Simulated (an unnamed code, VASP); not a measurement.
## YTe: VASP beside the unnamed code

One calculation is typed for both programs; each brings its own data sets. How far apart do they land? The cell is taken from a series of runs on this material, whose earlier steps may have relaxed, scaled, displaced or heated it; both programs get it as it stands.

Calculated with the unnamed code; plane waves, with VASP 6.6.1 beside it; LDA, spin-orbit coupling.

## 1. The structure

The structure is cubic, space group Fm-3m (No. 225). Conventional cell: a = 6.114 Å, b = 6.114 Å, c = 6.114 Å, α = 90.00°, β = 90.00°, γ = 90.00°. Y has 6 Te at 3.06 Å nearest. Te has 6 Y at 3.06 Å nearest. Farther neighbours and most contacts between anions are not listed.

Coordinates:

```
Y Te
1.0
     0.00000    3.05700    3.05700
     3.05700    0.00000    3.05700
     3.05700    3.05700    0.00000
Y Te
1 1
Direct
  0.00000 0.00000 0.00000
  0.50000 0.50000 0.50000
```

## 2. The unnamed code: relaxation of cell and atoms, LDA, spin-orbit coupling

The unnamed code runs on its fully relativistic PAW (standard-fr) files.

The relaxed volume is the usual yardstick between codes: in a stiff, nearly cubic crystal its relative difference is about their pressure difference at one cell divided by the bulk modulus.

Contents of input.yaml:

```yaml
crystal:
  lattice:
    - [0.0, 3.057, 3.057]
    - [3.057, 0.0, 3.057]
    - [3.057, 3.057, 0.0]
  atoms:
    - { symbol: "Y", position: [0.0, 0.0, 0.0] }
    - { symbol: Te, position: [0.5, 0.5, 0.5] }
kpoints:
  mp_grid: { grid: [10, 10, 10] }
hamiltonian:
  xc: lda
  pseudopotentials: { kind: paw_fr }
scf:
  occupations: { method: gaussian, width: 0.1 }
output:
  forces: true
  stress: true
  eigenvalues: true
magnetization:
  noncollinear: true
  spin_orbit: true
relax:
  adjacent_minimum: "off"
  f_tol: 0.005
  max_steps: 60
  cell: { stress_tol: 0.03 }
```

Command:

```sh
> dft run input.yaml --threads 4 --pin off --max-ram 8192MiB --backend cpu --events-out ev --progress --plain --runs-dir out
```

Numbers of over 12 decimals in the logs are rounded to 6 here.

What it wrote:

```text
Engine: dft, aarch64-unknown-linux-gnu
Pseudopotentials: kind: paw_fr
Pseudopotential: Y, paw_fr, valence charge 11, recommended cutoff 420 eV (normal), Y.paw#standard-fr
Pseudopotential: Te, paw_fr, valence charge 16, recommended cutoff 420 eV (normal), Te.paw#standard-fr
Functional definition: SPW92
  exchange = slater_x
  correlation = pw_c
non-collinear run that drives no moment, with spin-orbit: no starting moment large enough to seed its density (crystal.atoms[].spin), no starting occupations that ask for one, no magnetisation constraint and no magnetic field, so the semilocal B_xc is pinned to zero
Crystal: 2 atoms, lattice volume = 57.137 Å³
Basis set: ecut = 420 eV, 1139 PW (Γ)
Bands: 36, of which v1, the nominal top of the filled ones, is band 27 counted from 1 (26 counted from 0)
Symmetry: 48 space group operations + 48 with time reversal
Magnetic group: BNS 225.117 (UNI 1619), of the structure as read, at distance tolerance 3.9e-5 Å
k-points: 47 of 1000
Projection manifold: j_resolved (fully-relativistic pseudo-atomic orbitals)
Non-local potential: Y, projectors of the file, l = 0: 3, l = 1: 4, l = 2: 4, l = 3: 2
Non-local potential: Te, projectors of the file, l = 0: 2, l = 1: 4, l = 2: 4, l = 3: 4
PAW form: soft (Blöchl's): semilocal exchange-correlation on the pseudo side does not see the compensation charge
PAW frozen core: Y, regenerated for the run's functional, and the local potential with it (the file was generated under x = pbe(κ = 0.804, μ = 0.219515), c = pbe(β = 0.066725))
PAW frozen core: Te, regenerated for the run's functional, and the local potential with it (the file was generated under x = pbe(κ = 0.804, μ = 0.219515), c = pbe(β = 0.066725))
PAW one-centre angular grid: Y, 590 points (default); XC on 64 Gauss nodes
PAW one-centre angular grid: Te, 590 points (default); XC on 64 Gauss nodes
Initial density: superposition of atomic densities (chi_scale 0.1, normalization cell, long waves kept (reshape's long-wave potential 0.00 eV rms))
Initial wavefunctions: pseudopotential atomic-orbital guess
Functional: x = slater, c = lda
SCF iter   1: F=—  HF=-10579.253651 eV  |F-HF|=—  |Δ(HF+E_count)|=         —  Δρ=3.13e-2  dr2=1.04e0  dr2_m=0.00e0 (ungated)  ethr=3.10e-3  |M|=0.00e0 ∫|m|=0.00e0 μB  |m|>n=0.0e0 m-floor=0.0e0 τ_xc=0.0e0  β_m=0.30  ⟨swp⟩=8.4  Hψ=10382  notcnv=0  defer=84
automatic band count: the SCF goes on with 46 bands, as 36 were too few: the levels above may hold too much charge
preconditioner: auto → none  [insulator: Δε(μ)=0.129 eV  Ē_g=9.842 eV  σ=0.100 eV  W_gap=0.64  n_scr=14 (ndim 8)  ℏωp=14.7 eV  f_vac=0.000  D(μ)=0.87/eV (n_scr^D=0)  ε∞_Penn≈3.2]
SCF iter   2: F=—  HF=-10578.895701 eV  |F-HF|=—  |Δ(HF+E_count)|=   3.58e-1  Δρ=1.23e-2  dr2=8.22e-2  dr2_m=0.00e0 (ungated)  ethr=3.10e-3  |M|=0.00e0 ∫|m|=0.00e0 μB  |m|>n=0.0e0 m-floor=0.0e0 τ_xc=0.0e0  β_m=0.35  ⟨swp⟩=3.5  Hψ=1987  notcnv=0  defer=504
SCF iter   3: F=—  HF=-10578.871357 eV  |F-HF|=—  |Δ(HF+E_count)|=   2.43e-2  Δρ=5.73e-3  dr2=1.28e-2  dr2_m=0.00e0 (ungated)  ethr=3.04e-4  |M|=0.00e0 ∫|m|=0.00e0 μB  |m|>n=0.0e0 m-floor=0.0e0 τ_xc=0.0e0  β_m=0.60  ⟨swp⟩=3.0  Hψ=1594  notcnv=0  defer=504
SCF iter   4: F=—  HF=-10578.868776 eV  |F-HF|=—  |Δ(HF+E_count)|=   2.58e-3  Δρ=5.63e-4  dr2=2.27e-4  dr2_m=0.00e0 (ungated)  ethr=4.73e-5  |M|=0.00e0 ∫|m|=0.00e0 μB  |m|>n=0.0e0 m-floor=0.0e0 τ_xc=0.0e0  β_m=0.56  ⟨swp⟩=2.2  Hψ=1269  notcnv=0  defer=504
SCF iter   5: F=—  HF=-10578.868710 eV  |F-HF|=—  |Δ(HF+E_count)|=   6.66e-5  Δρ=1.54e-4  dr2=1.39e-5  dr2_m=0.00e0 (ungated)  ethr=8.42e-7  |M|=0.00e0 ∫|m|=0.00e0 μB  |m|>n=0.0e0 m-floor=0.0e0 τ_xc=0.0e0  β_m=0.70  ⟨swp⟩=2.0  Hψ=1190  notcnv=0  defer=504
SCF iter   6: F=—  HF=-10578.868709 eV  |F-HF|=—  |Δ(HF+E_count)|=   1.01e-6  Δρ=1.72e-5  dr2=1.09e-7  dr2_m=0.00e0 (ungated)  ethr=5.15e-8  |M|=0.00e0 ∫|m|=0.00e0 μB  |m|>n=0.0e0 m-floor=0.0e0 τ_xc=0.0e0  β_m=0.74  ⟨swp⟩=2.4  Hψ=1608  notcnv=0  defer=504
SCF iter   7: F=-10578.868709 eV  HF=-10578.868709 eV  |F-HF|=1.36e-10  |Δ(HF+E_count)|=   3.81e-8  Δρ=2.91e-6  dr2=2.15e-9  dr2_m=0.00e0 (ungated)  ethr=3.70e-10  |M|=0.00e0 ∫|m|=0.00e0 μB  |m|>n=0.0e0 m-floor=0.0e0 τ_xc=0.0e0  ⟨swp⟩=11.8  Hψ=6081  notcnv=0
SCF 1 converged in 7 iterations: F = -10578.868709 eV  dr2 = 2.15e-9
  greatest PAW one-centre occupation: 0.999 electrons in one spin orbital (limit 2), on the Te atom at site 1 (counted from 0), in its partial waves of l = 2
relax step   1: F+E_penalty+E_count = -10578.86870869 eV  Δ(F+E_penalty+E_count) = +0.000e0 eV  max|allowed force component| = 5.351e-29 eV/Å  Δτ_max = 0.0000 Å  P = -2.861 GPa  Ω = 57.137 Å³  (7 SCF iters, dr2 threshold 1.00e-7 eV, accepted)
[...]
relax step   3: F+E_penalty+E_count = -10578.89116073 eV  Δ(F+E_penalty+E_count) = -1.939e-2 eV  max|allowed force component| = 9.844e-30 eV/Å  Δτ_max = 0.0000 Å  P = -0.207 GPa  Ω = 54.895 Å³  energy of the carried Pulay correction = +3.003e-4 eV  (5 SCF iters, dr2 threshold 2.00e-7 eV, accepted)
[...]
relax step   4: F+E_penalty+E_count = -10578.89128116 eV  Δ(F+E_penalty+E_count) = -1.204e-4 eV  max|allowed force component| = 4.569e-30 eV/Å  Δτ_max = 0.0000 Å  P = -0.013 GPa  Ω = 54.749 Å³  energy of the carried Pulay correction = +3.205e-4 eV  (4 SCF iters, dr2 threshold 1.07e-7 eV, accepted)
[...]
relax step   5: F+E_penalty+E_count = -10578.89096251 eV  Δ(F+E_penalty+E_count) = +3.187e-4 eV  max|allowed force component| = 7.560e-30 eV/Å  Δτ_max = 0.0000 Å  P = -0.014 GPa  Ω = 54.749 Å³  stress off target by 1.41e-2 GPa  SCF on the basis re-selected at this cell (its energy is not comparable with the rows above)  (5 SCF iters)
basis re-selected at this cell: Δ(F+E_penalty+E_count) = +3.187e-4 eV, ΔP = -0.001 GPa vs the last step (what re-selecting the basis moved, of the pressure what is left beyond the Pulay correction that the steps carried, after the strain that the cell walked since its last selection, with what the two solves' SCF thresholds leave and, on support functions, any second-order correction that the steps lacked; it is no m [...]
SCF converged after 5 iterations
Magnetization: |M| = 0.0000 μB,  M = (+0.0000, +0.0000, +0.0000) μB
Absolute magnetization: 0.0000 μB (∫|m|)
  site 0: m = (+0.0000, +0.0000, +0.0000) μB, |m| = 0.0000 μB  (R = 1.24 Å)
  site 1: m = (+0.0000, +0.0000, +0.0000) μB, |m| = 0.0000 μB  (R = 1.24 Å)
Free energy (F): -10578.890963 eV
Harris-Foulkes:  -10578.890963 eV  (|F-HF|=3.64e-12)
Internal energy: -10578.886937 eV  (E = F + TS)
E sigma→0 (E₀):  -10578.888950 eV
Entropy (-TS):   -0.004026 eV (-2.013 meV/atom)
Fermi energy:    12.543043 eV
--- Per-component energies (eV) ---
  E_band       = -320.560167
  E_kinetic    = 491.793092
  E_local      = -1709.025456  (includes V_loc(G=0)·N_el)
  E_nonlocal   = -249.823657
  E_hartree    = 947.070991
  E_xc         = -298.123851
  E_vxc        = -306.765911  (∫ρ·V_xc dr)
  E_paw        = -7238.971257  (= ΣΔE_a)
  E_vpaw       = -440.880046  (= ΣTr[D̂ρ^β])
  E_aug_tail   = -0.000180  (compensation charges beyond the density's cutoff)
  E_ewald      = -2522.822886
  E_core_change = 1.016268  (= ΣΔE_core)
  E_smearing   = -0.004026  (= −TS)
  E_closure    = 0.000000  (closes the sum)
  Σ components = -10578.890963   (vs F -10578.890963, Δ=0.00e0)
--- Forces (eV/Å), atoms counted from 1 ---
  atom   1  Y     -0.00000000    -0.00000000    -0.00000000
  atom   2  Te     0.00000000     0.00000000     0.00000000
  max |Σ_I F_I| component: 1.26e-29 eV/Å
--- Stress (GPa, compression-positive) ---
       -0.014101      -0.000000      -0.000000
       -0.000000      -0.014101       0.000000
       -0.000000       0.000000      -0.014101
  P = ⅓ Tr σ = -0.0141 GPa (-0.141 kbar)
--- Band table (eV; the first three rows and the last of 47) ---
  k-point 0: bands = [... 23 lower, 10.6784, 10.6784, 10.6784, 12.1921, 12.1921, 12.1921, 12.1921, 12.2434, ... 15 higher]
  k-point 1: bands = [... 23 lower, 10.0120, 10.2349, 10.2349, 12.3612, 12.3612, 12.3778, 12.3778, 12.4423, ... 15 higher]
  k-point 2: bands = [... 23 lower, 9.1566, 9.5318, 9.5318, 12.6029, 12.6029, 12.7722, 12.7722, 12.7864, ... 15 higher]
  k-point 46: bands = [... 23 lower, 7.9564, 8.2120, 8.2120, 12.6217, 12.6217, 13.9737, 13.9737, 14.0634, ... 15 higher]
--- Relaxed structure (4 steps of the walk, 4 accepted, 1 SCFs on fresh bases) ---
  F+E_penalty+E_count = -10578.89096251 eV   max|allowed force component| = 7.560e-30 eV/Å   (the final SCF, on the basis selected at the relaxed cell)
  cell:  # Å, volume = 54.7489 Å³
    - [0, 3.013805, 3.013805]
    - [3.013805, 0, 3.013805]
    - [3.013805, 3.013805, 0]
  atoms:
    - { symbol: Y, position: [0, 0, 0] }
    - { symbol: Te, position: [0.5, 0.5, 0.5] }
```

It took 23 s on 4 threads of Arm Neoverse V2, shared host; peak memory 0.75 GiB.

(Part 1 of 2 ends here.)

[Lines on the potential files, build, host, timing and source positions are cut from VASP's logs without a mark.]

[Logs are printed without paths, hosts, clocks, repeated set-up lines and the standing remarks that a program may print on its own settings, such as how far it seeks lower states.]

[Hosts, paths, dates, database ids (printed as entryN), source tags and the programs' standing remarks are cut or masked in the printed files.]

[VASP runs that did not converge can be left out without a line of their own.]
